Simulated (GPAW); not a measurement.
# BN (P6_3/mmc) in GPAW: settings compared

The runs below take BN through relaxation of cell and atoms, with PBEsol, RPBE+D3.

All numbers are computed with GPAW 26.7.0; they aren't measurements. Logs are shortened: lines on timing, memory, paths and dates and some standing lists are left out, and cuts for length are marked. The log counts tension as positive stress, the text compression.

### 1 The crystal as given

The structure is hexagonal, space group P6_3/mmc (No. 194). The conventional cell has a = 2.498 Å, b = 2.498 Å, c = 6.636 Å, α = 90.00°, β = 90.00°, γ = 120.00°. N (site symmetry -6m2) is surrounded by 3 B at 1.44 Å. Around B (site symmetry -6m2) lie 3 N at 1.44 Å.

### 2 Relaxation of cell and atoms, PBEsol, target pressure 30 GPa, at which the enthalpy is minimised

Input file run.py:

```python
from ase import Atoms
from ase.filters import FrechetCellFilter
from ase.io import write
from ase.optimize import BFGS
from ase.units import GPa
from gpaw import GPAW, PW, setup_paths

setup_paths.insert(0, '.')

atoms = Atoms(['N', 'N', 'B', 'B'],
              cell=[[2.49824, 0.0, 0.0],
                    [-1.24912, 2.1635393048, 0.0],
                    [0.0, 0.0, 6.6357]],
              scaled_positions=[[0.6666666667, 0.3333333333, 0.25],
                                [0.3333333333, 0.6666666667, 0.75],
                                [0.6666666667, 0.3333333333, 0.75],
                                [0.3333333333, 0.6666666667, 0.25]],
              pbc=True)

calc = GPAW(mode=PW(800),
            xc='PBEsol',
            kpts={'size': (9, 9, 3), 'gamma': True},
            occupations={'name': 'fermi-dirac', 'width': 0.05},
            nbands=18,
            convergence={'density': 1e-05, 'forces': 0.0001},
            maxiter=150,
            txt='gpaw.txt')
atoms.calc = calc
opt = BFGS(FrechetCellFilter(atoms, scalar_pressure=30 * GPa), trajectory='relax.traj', logfile='-')
done = opt.run(fmax=0.02, steps=60)
calc.write('gs.gpw')
write('result.traj', atoms)
print('Converged:', done)
print('Cell:', atoms.cell.cellpar().round(4))
print('Volume:', round(atoms.get_volume(), 4))
print(atoms.get_scaled_positions().round(5))
```

Potentials or basis: PAW data sets generated in the run's folder for this functional, pw.

Launch:

```
$ gpaw-setup -f PBEsol B N
$ OMP_NUM_THREADS=1 python run.py
```

gpaw.txt:

```text
__  _  _
 | _ |_)|_||  |
 |__||  | ||/\| - 26.7.0

Input parameters:
  mode=PW(ecut=800.0),
  convergence={'density': 1e-05, 'forces': 0.0001},
  kpts=MonkhorstPack(size=(9, 9, 3), gamma=True),
  maxiter=150,
  nbands=18,
  occupations=Occupations(name='fermi-dirac', width=0.05),
  xc=XC(name='PBEsol')

Diagonalizing LCAO Hamiltonian
Converting LCAO to pw mode

        N B

        B N

Atoms  # Å, Bohr magnetons
|   | symbol |         x |        y |        z |    initial magnetic moments |
|---|--------|-----------|----------|----------|-----------------------------|
| 0 |      N |  1.249120 | 0.721180 | 1.658925 | ( 0.0000,  0.0000,  0.0000) |
| 1 |      N | -0.000000 | 1.442360 | 4.976775 | ( 0.0000,  0.0000,  0.0000) |
| 2 |      B |  1.249120 | 0.721180 | 4.976775 | ( 0.0000,  0.0000,  0.0000) |
| 3 |      B | -0.000000 | 1.442360 | 1.658925 | ( 0.0000,  0.0000,  0.0000) |

Unit cell  # Å
| periodic |         x |        y |        z |  lengths |     angles |
|----------|-----------|----------|----------|----------|------------|
|      yes |  2.498240 | 0.000000 | 0.000000 | 2.498240 |  90.000000 |
|      yes | -1.249120 | 2.163539 | 0.000000 | 2.498240 |  90.000000 |
|      yes |  0.000000 | 0.000000 | 6.635700 | 6.635700 | 120.000000 |

Number of symmetries: 12
Symmetry operations  # r_c * U_cc + t_c -> r_c
|    | kind |            matrix            |
|----|------|------------------------------|
|  0 |  σ   |  1, 1, 0,  0,-1, 0,  0, 0, 1 |
|  1 |  S6  |  1, 1, 0, -1, 0, 0,  0, 0,-1 |
|  2 |  E   |  1, 0, 0,  0, 1, 0,  0, 0, 1 |
|  3 |  C2  |  1, 0, 0, -1,-1, 0,  0, 0,-1 |
|  4 |  C2  |  0, 1, 0,  1, 0, 0,  0, 0,-1 |
|  5 |  C3  |  0, 1, 0, -1,-1, 0,  0, 0, 1 |
|  6 |  S6  |  0,-1, 0,  1, 1, 0,  0, 0,-1 |
|  7 |  σ   |  0,-1, 0, -1, 0, 0,  0, 0, 1 |
|  8 |  σ   | -1, 0, 0,  1, 1, 0,  0, 0, 1 |
|  9 |  i   | -1, 0, 0,  0,-1, 0,  0, 0,-1 |
| 10 |  C3  | -1,-1, 0,  1, 0, 0,  0, 0, 1 |
| 11 |  C2  | -1,-1, 0,  0, 1, 0,  0, 0,-1 |

BZ-sampling:
  Number of BZ points: 243
  Number of IBZ points: 31

  Monkhorst-Pack size: [9, 9, 3]
  Monkhorst-Pack shift: [0, 0, 0]

K-points  # in reciprocal-cell coordinates
|     |                                coordinates |     weight |
|-----|--------------------------------------------|------------|
|   0 | (  0.00000000,   0.00000000,   0.00000000) | 0.00411523 |
|   1 | (  0.00000000,   0.00000000,   0.33333333) | 0.00823045 |
|   2 | (  0.11111111,   0.00000000,  -0.33333333) | 0.02469136 |
|   3 | (  0.11111111,   0.00000000,   0.00000000) | 0.02469136 |
|   4 | (  0.11111111,   0.00000000,   0.33333333) | 0.02469136 |
|   5 | (  0.22222222,  -0.11111111,   0.00000000) | 0.02469136 |
|   6 | (  0.22222222,  -0.11111111,   0.33333333) | 0.04938272 |
|   7 | (  0.22222222,   0.00000000,  -0.33333333) | 0.02469136 |
|   8 | (  0.22222222,   0.00000000,   0.00000000) | 0.02469136 |
|   9 | (  0.22222222,   0.00000000,   0.33333333) | 0.02469136 |
| ... |                                            |            |
|  30 | (  0.44444444,   0.44444444,   0.33333333) | 0.04938272 |

Plane wave coefficients: 1856
Cutoff: 800.0 eV
[... 139 lines left out ...]
Fermi level: 4.963
Eigenvalues  # (at kpt = [0.000, 0.000, 0.000])
| band index |      eig [eV] | occ [0-2] |
|------------|---------------|-----------|
|          0 |       -13.813 |     2.000 |
|          1 |       -13.508 |     2.000 |
|          2 |        -2.343 |     2.000 |
|          3 |        -0.161 |     2.000 |
|          4 |         2.682 |     2.000 |
|          5 |         2.682 |     2.000 |
[... 8 lines left out ...]
|         14 |        16.334 |     0.000 |
|         15 |        17.064 |     0.000 |
|        ... |               |           |
|         17 |        20.602 |     0.000 |

Gap: 4.336 eV
Transition (v -> c):
  (s=0, k=17, n=7, [0.33, 0.33, 0.33]) -> (s=0, k=29, n=8, [0.44, 0.44, 0.00])
Direct/indirect transitions are different
Direct gap: 4.620 eV
Transition at: (s=0, k=29, n=7, [0.44, 0.44, 0.00])

Stress tensor  # eV/Ang^3
|         x |         y |         z |
|-----------|-----------|-----------|
| -0.013025 |  0.000000 |  0.000000 |
|  0.000000 | -0.013025 |  0.000000 |
|  0.000000 |  0.000000 | -0.000038 |

Forces  # eV/Ang
|       x |       y |        z |
|---------|---------|----------|
| 0.00000 | 0.00000 | -0.00091 |  # N    0
| 0.00000 | 0.00000 |  0.00091 |  # N    1
| 0.00000 | 0.00000 | -0.00012 |  # B    2
| 0.00000 | 0.00000 |  0.00012 |  # B    3

Interpolating wave functions to new cell

        N B

        B N

Atoms  # Å, Bohr magnetons
|   | symbol |         x |        y |        z |    initial magnetic moments |
|---|--------|-----------|----------|----------|-----------------------------|
| 0 |      N |  1.242170 | 0.717167 | 1.648997 | ( 0.0000,  0.0000,  0.0000) |
| 1 |      N | -0.000000 | 1.434335 | 4.947041 | ( 0.0000,  0.0000,  0.0000) |
| 2 |      B |  1.242170 | 0.717167 | 4.947027 | ( 0.0000,  0.0000,  0.0000) |
| 3 |      B | -0.000000 | 1.434335 | 1.649011 | ( 0.0000,  0.0000,  0.0000) |

Unit cell  # Å
| periodic |         x |        y |        z |  lengths |     angles |
|----------|-----------|----------|----------|----------|------------|
|      yes |  2.484341 | 0.000000 | 0.000000 | 2.484341 |  90.000000 |
|      yes | -1.242170 | 2.151502 | 0.000000 | 2.484341 |  90.000000 |
|      yes |  0.000000 | 0.000000 | 6.596038 | 6.596038 | 120.000000 |

Number of symmetries: 12
Symmetry operations  # r_c * U_cc + t_c -> r_c
|    | kind |            matrix            |
|----|------|------------------------------|
|  0 |  σ   |  1, 1, 0,  0,-1, 0,  0, 0, 1 |
|  1 |  S6  |  1, 1, 0, -1, 0, 0,  0, 0,-1 |
|  2 |  E   |  1, 0, 0,  0, 1, 0,  0, 0, 1 |
|  3 |  C2  |  1, 0, 0, -1,-1, 0,  0, 0,-1 |
|  4 |  C2  |  0, 1, 0,  1, 0, 0,  0, 0,-1 |
|  5 |  C3  |  0, 1, 0, -1,-1, 0,  0, 0, 1 |
|  6 |  S6  |  0,-1, 0,  1, 1, 0,  0, 0,-1 |
|  7 |  σ   |  0,-1, 0, -1, 0, 0,  0, 0, 1 |
|  8 |  σ   | -1, 0, 0,  1, 1, 0,  0, 0, 1 |
|  9 |  i   | -1, 0, 0,  0,-1, 0,  0, 0,-1 |
| 10 |  C3  | -1,-1, 0,  1, 0, 0,  0, 0, 1 |
| 11 |  C2  | -1,-1, 0,  0, 1, 0,  0, 0,-1 |

BZ-sampling:
  Number of BZ points: 243
  Number of IBZ points: 31

  Monkhorst-Pack size: [9, 9, 3]
  Monkhorst-Pack shift: [0, 0, 0]

K-points  # in reciprocal-cell coordinates
|     |                                coordinates |     weight |
|-----|--------------------------------------------|------------|
|   0 | (  0.00000000,   0.00000000,   0.00000000) | 0.00411523 |
|   1 | (  0.00000000,   0.00000000,   0.33333333) | 0.00823045 |
|   2 | (  0.11111111,   0.00000000,  -0.33333333) | 0.02469136 |
|   3 | (  0.11111111,   0.00000000,   0.00000000) | 0.02469136 |
|   4 | (  0.11111111,   0.00000000,   0.33333333) | 0.02469136 |
|   5 | (  0.22222222,  -0.11111111,   0.00000000) | 0.02469136 |
|   6 | (  0.22222222,  -0.11111111,   0.33333333) | 0.04938272 |
|   7 | (  0.22222222,   0.00000000,  -0.33333333) | 0.02469136 |
|   8 | (  0.22222222,   0.00000000,   0.00000000) | 0.02469136 |
|   9 | (  0.22222222,   0.00000000,   0.33333333) | 0.02469136 |
| ... |                                            |            |
|  30 | (  0.44444444,   0.44444444,   0.33333333) | 0.04938272 |

Plane wave coefficients: 1824
Cutoff: 800.0 eV
[... 77 lines left out ...]
density mixing:
  MSR1-Mixer
  Pratt-step length: 0.05
  Maximum mixing coefficient: 0.75
  Old densities: 10
  SVD Regularization: 0.005
  Good broyden scale: 1.0
  Trust region scale: 1.0
  Backstep threshold: 4.0
  History deletion threshold: 6.0
  Fourier metric: weight=20.0, sigma=0.015

occupation numbers:
  Fermi-Dirac:
    width: 0.0500  # eV

poisson solver:
  ecut: 6400.0  # eV

xc functional:
  name: PBEsol with 2 nearest neighbor stencil

convergence criteria:
- Maximum integral of absolute [dens]ity change: 1e-05 electrons / valence electron
- Maximum change in the atomic [forces] across last 2 cycles: 0.0001 eV/Ang OR
Maximum error relative to the maximum force is below inf
- Maximum [total energy] change in last 3 cyles: 0.0005 eV / valence electron
- Maximum integral of absolute [eigenst]ate change: 4e-08 eV^2 / valence electron
maximum number of iterations: 150

SCF iterations
|iter     | |      energy | eigst |  dens |force |
|---------|-|-------------|-------|-------|------|
|iter:   1| |  -36.775399 | -1.56 |       |      |
|iter:   2| |  -36.772615 | -4.16 | -1.94 |      |
|iter:   3| |  -36.763383 | -3.14 | -2.00 |      |
|iter:   4| |  -36.763375 | -5.11 | -2.80 |      |
|iter:   5| |  -36.763396c| -5.66 | -3.22 |      |
|iter:   6| |  -36.763399c| -6.68 | -3.96 |      |
|iter:   7| |  -36.763399c| -7.53c| -4.89 |      |
|iter:   8| |  -36.763399c| -8.04c| -5.50c|      |
|iter:   9| |  -36.763399c| -8.61c| -5.98c|-3.87 |
|iter:  10| |  -36.763399c| -9.15c| -6.82c|-5.38c|

Converged in 10 steps
Energy contributions relative to reference atoms: (reference = -4283.654871)

Energy contributions:
  Kinetic:          40.669055
  Coulomb:         -40.134565
  Zero:              0.203064
  External:          0.000000
  Xc:              -37.500953
  Entropy:          -0.000000
  Spinorbit:         0.000000
  ----------------------------
  Free energy:     -36.763399
  Extrapolated:    -36.763399

dipole moment: (0.000001, 0.000002, 0.000006)  # |e|*Ang

Fermi level: 6.369
Eigenvalues  # (at kpt = [0.000, 0.000, 0.000])
| band index |      eig [eV] | occ [0-2] |
|------------|---------------|-----------|
|          0 |       -13.768 |     2.000 |
|          1 |       -13.451 |     2.000 |
|          2 |        -2.302 |     2.000 |
|          3 |        -0.069 |     2.000 |
|          4 |         2.853 |     2.000 |
|          5 |         2.853 |     2.000 |
[... 8 lines left out ...]
|         14 |        16.797 |     0.000 |
|         15 |        17.419 |     0.000 |
|        ... |               |           |
|         17 |        20.976 |     0.000 |

Gap: 4.359 eV
Transition (v -> c):
  (s=0, k=17, n=7, [0.33, 0.33, 0.33]) -> (s=0, k=29, n=8, [0.44, 0.44, 0.00])
Direct/indirect transitions are different
Direct gap: 4.644 eV
Transition at: (s=0, k=29, n=7, [0.44, 0.44, 0.00])
[... 1936 lines left out ...]
Fermi level: 9.987
Eigenvalues  # (at kpt = [0.000, 0.000, 0.000])
| band index |      eig [eV] | occ [0-2] |
|------------|---------------|-----------|
|          0 |       -11.331 |     2.000 |
|          1 |        -9.458 |     2.000 |
|          2 |        -0.851 |     2.000 |
|          3 |         6.062 |     2.000 |
|          4 |         6.137 |     2.000 |
|          5 |         6.137 |     2.000 |
[... 8 lines left out ...]
|         14 |        21.057 |     0.000 |
|         15 |        21.439 |     0.000 |
|        ... |               |           |
|         17 |        31.798 |     0.000 |

Gap: 3.812 eV
Transition (v -> c):
  (s=0, k=18, n=7, [0.44, -0.22, 0.00]) -> (s=0, k=30, n=8, [0.44, 0.44, 0.33])
Direct/indirect transitions are different
Direct gap: 4.423 eV
Transition at: (s=0, k=30, n=7, [0.44, 0.44, 0.33])

Stress tensor  # eV/Ang^3
|         x |         y |         z |
|-----------|-----------|-----------|
| -0.188855 |  0.000000 |  0.000000 |
|  0.000000 | -0.188855 | -0.000000 |
|  0.000000 | -0.000000 | -0.187666 |

Forces  # eV/Ang
|       x |        y |        z |
|---------|----------|----------|
| 0.00000 |  0.00000 | -0.00028 |  # N    0
| 0.00000 |  0.00000 |  0.00028 |  # N    1
| 0.00000 |  0.00000 | -0.00106 |  # B    2
| 0.00000 | -0.00000 |  0.00106 |  # B    3

# Writing to gs.gpw (mode='')
```

Wall time 2.6 min (1 thread of Arm Neoverse V1, shared host); peak memory 0.3 GiB.

Results:

| Property | Result |
| --- | --- |
| Free energy | -36.1250 eV |
| Relaxed volume | 6.56 Å³/atom |
| Relaxed cell | a = 2.462 Å, b = 2.462 Å, c = 4.997 Å, α = 90.00°, β = 90.00°, γ = 120.00° |
| Space group after relaxing (to 0.05 Å) | P6_3/mmc (No. 194) |
| Energy change on relaxing (the enthalpy is what falls) | +163.8 meV/atom |
| Ionic steps | 10 |
| Pressure after relaxing | 30.2 GPa |
| Band gap on the k mesh | 3.81 eV, indirect (least direct gap 4.42 eV) |

Stress tensor (GPa, compression positive):
```
30.26  0.00  0.00
 0.00 30.26  0.00
 0.00  0.00 30.07
```

The path:
| step | energy change (eV) | largest force (eV/Å) | pressure (GPa) | volume (Å³) |
| --- | --- | --- | --- | --- |
| 1 | 0.0000 | 0.0009 | 1.39 | 35.87 |
| 2 | 0.0169 | 0.0006 | 5.71 | 35.26 |
| 3 | 0.3679 | 0.0009 | 32.55 | 32.03 |
| 4 | 0.3806 | 0.0007 | 33.41 | 31.70 |
| 5 | 0.3918 | 0.0002 | 34.35 | 30.26 |
| 6 | 0.4184 | 0.0007 | 34.62 | 28.95 |
| 7 | 0.4804 | 0.0011 | 34.49 | 27.75 |
| 8 | 0.5889 | 0.0013 | 33.63 | 26.68 |
| 9 | 0.6757 | 0.0012 | 31.28 | 26.12 |
| 10 | 0.6553 | 0.0011 | 30.19 | 26.23 |

Final structure:
```
N B
1.0
     2.46186    0.00000    0.00000
    -1.23093    2.13204    0.00000
     0.00000    0.00000    4.99679
N B
2 2
Cartesian
  1.2309 0.7107 1.2492
  0.0000 1.4214 3.7476
  1.2309 0.7107 3.7477
  0.0000 1.4214 1.2491
```

Levels at points of the mesh, in eV from the valence-band top:
| k point | band 6 | band 7 | band 8 | band 9 | band 10 | band 11 |
| --- | --- | --- | --- | --- | --- | --- |
| (0.00, 0.00, 0.00) | -1.96 | -1.54 | -1.54 | 7.99 | 10.96 | 10.96 |

Caveat: the real-space grid changes only in steps as the cell moves; the volume moved by over 15 % at a fixed basis, so the end points are rough; an odd mesh through Γ misses points on the zone boundary, where band edges often lie; this functional lacks dispersion, which binds the layers, so the pressure and a relaxed spacing across them are unreliable.

### 3 Relaxation of cell and atoms, RPBE+D3

Input file run.py:

```python
from ase import Atoms
from ase.calculators.mixing import SumCalculator
from ase.filters import FrechetCellFilter
from ase.io import write
from ase.optimize import LBFGS
from dftd3.ase import DFTD3
from gpaw import GPAW, PW

atoms = Atoms(['N', 'N', 'B', 'B'],
              cell=[[2.49824, 0.0, 0.0],
                    [-1.24912, 2.1635393048, 0.0],
                    [0.0, 0.0, 6.6357]],
              scaled_positions=[[0.6666666667, 0.3333333333, 0.25],
                                [0.3333333333, 0.6666666667, 0.75],
                                [0.6666666667, 0.3333333333, 0.75],
                                [0.3333333333, 0.6666666667, 0.25]],
              pbc=True)

calc = GPAW(mode=PW(800),
            xc='RPBE',
            kpts={'size': (9, 9, 3), 'gamma': True},
            occupations={'name': 'fermi-dirac', 'width': 0.05},
            nbands=18,
            convergence={'density': 1e-05, 'energy': 1e-05},
            maxiter=150,
            txt='gpaw.txt')
atoms.calc = SumCalculator([calc, DFTD3(method='rpbe', damping='d3zero')])
opt = LBFGS(FrechetCellFilter(atoms), trajectory='relax.traj', logfile='-')
done = opt.run(fmax=0.05, steps=100)
calc.write('gs.gpw')
write('result.traj', atoms)
print('Converged:', done)
print('Cell:', atoms.cell.cellpar().round(4))
print('Volume:', round(atoms.get_volume(), 4))
print(atoms.get_scaled_positions().round(5))
```

Potentials or basis: the program's PAW data sets (release 1.2.1) made for this functional, pw.

Launch:

```
$ OMP_NUM_THREADS=1 python run.py
```

Wall time 64 s (1 thread of AMD EPYC 7B13 (Zen 3), shared host); peak memory 0.25 GiB.

The run converged. Its results:

* Free energy: -34.2783 eV
* Relaxed volume: 9.08 Å³/atom
* Relaxed cell: a = 2.518 Å, b = 2.518 Å, c = 6.613 Å, α = 90.00°, β = 90.00°, γ = 120.00°
* Space group after relaxing (to 0.05 Å): P6_3/mmc (No. 194)
* Energy gained by relaxing: 4.1 meV/atom
* Ionic steps: 5
* Pressure after relaxing: -0.7 GPa
* Band gap on the k mesh: 4.49 eV, indirect (least direct gap 4.75 eV)
* Dispersion energy per atom: -0.168 eV

Forces in eV/Å, atoms in the order of the input:
```
N    0.000  0.000 -0.002
N    0.000  0.000  0.002
B    0.000  0.000 -0.001
B    0.000  0.000  0.001
```

Stress tensor (GPa, compression positive):
```
-0.70  0.00  0.00
 0.00 -0.70  0.00
 0.00  0.00 -0.84
```

Step by step:
```
step  energy change (eV)  largest force (eV/Å)  pressure (GPa)  volume (Å³)
   1              0.0000                0.0024            4.96        35.87
   2             -0.0057                0.0017            3.77        35.97
   3             -0.0161                0.0017           -0.26        36.35
   4             -0.0161                0.0014           -0.35        36.35
   5             -0.0163                0.0023           -0.75        36.31
```

Final structure:
```cif
data_structure
_symmetry_space_group_name_H-M 'P 1'
_symmetry_Int_Tables_number 1
_cell_length_a 2.5180
_cell_length_b 2.5180
_cell_length_c 6.6133
_cell_angle_alpha 90.000
_cell_angle_beta 90.000
_cell_angle_gamma 120.000
_cell_volume 36.31
loop_
_atom_site_label
_atom_site_type_symbol
_atom_site_fract_x
_atom_site_fract_y
_atom_site_fract_z
_atom_site_occupancy
N1 N 0.66667 0.33333 0.24996 1
N2 N 0.33333 0.66667 0.75004 1
B1 B 0.66667 0.33333 0.75004 1
B2 B 0.33333 0.66667 0.24996 1
```

Levels at points of the mesh, in eV from the valence-band top:
```
           k point  band 4  band 5  band 6  band 7  band 8  band 9  band 10  band 11  band 12  band 13
(0.00, 0.00, 0.00)   -3.95   -1.31   -1.31   -1.28   -1.27    5.58    10.54    11.50    11.50    11.62
```

Caveat: the real-space grid changes only in steps as the cell moves; an odd mesh through Γ misses points on the zone boundary, where band edges often lie. Zero-point motion and thermal expansion aren't in these numbers.

### 4 For comparison

An earlier run on the cell as given: functional PBEsol; potentials or basis PAW data sets generated in the run's folder for this functional; cutoff 800 eV; basis pw; k mesh 12 × 12 × 4; occupations fermi-dirac, width 0.05 eV; no spin polarisation.

* Pressure: 1.4 GPa
* Band gap on the k mesh: 4.19 eV, indirect (least direct gap 4.60 eV)

### 5 The runs side by side

| task | level | potentials or basis | cell | k mesh | optimizer | fmax | max steps | target pressure | convergence | gap on the mesh (eV) | pressure (GPa) |
| --- | --- | --- | --- | --- | --- | --- | --- | --- | --- | --- | --- |
| relaxation of cell and atoms | PBEsol | PAW data sets generated in the run's folder for this functional, pw | relaxed to 30 GPa | 9 × 9 × 3 | BFGS | 0.02 eV/Å | 60 | 30 GPa | density=1e-05 forces=0.0001 | 3.81 | 30.2 |
| relaxation of cell and atoms | RPBE+D3 | the program's PAW data sets (release 1.2.1) made for this functional, pw | relaxed | 9 × 9 × 3 | LBFGS | 0.05 eV/Å | 100 | - | - | 4.49 | -0.7 |
| single point | PBEsol | PAW data sets generated in the run's folder for this functional, pw | as given | 12 × 12 × 4 | - | - | - | - | - | 4.19 | 1.4 |

Alike in all rows: no spin polarisation; cutoff (eV) 800; smearing fermi-dirac 0.05 eV.

Caveats: the real-space grid changes only in steps as the cell moves (some runs); an odd mesh through Γ misses points on the zone boundary, where band edges often lie (some runs); this functional lacks dispersion, which binds the layers, so the pressure and a relaxed spacing across them are unreliable (some runs); the volume moved by over 15 % at a fixed basis, so the end points are rough (some runs).

Absolute energies hang on the potentials; compare differences alone.
